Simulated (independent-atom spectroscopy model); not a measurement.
Simulated microprobe data: single-scattering Monte Carlo (8000 tracks, Dirac elastic cross sections, Joy-Luo stopping), k-ratios against notional pure-element standards, absorption on the way out, no fluorescence or Coster-Kronig feeding. H to Be give no line.

Q: At 20 keV and take-off angle 52.5° a compound of density 4.149 g/cm³ gives the k-ratios Si Kα 0.0450, I Lα 0.908. It holds only these elements. What is its simplest formula?

A: The composition follows by iterating the matrix correction: SiI₃, with mass fractions Si 6.9 %, I 93.1 %. The matrix corrections, mass fraction over k-ratio, are Si 1.53, I 1.03; the escaping fractions of the generated X-rays are Si 0.46, I 0.89.

Run: 0.68 s of CPU time on 1 thread of Intel(R) Xeon(R) Processor @ 2.60GHz (shared host), peak memory 0.87 GiB. The time includes the standards where they had not yet been cached.
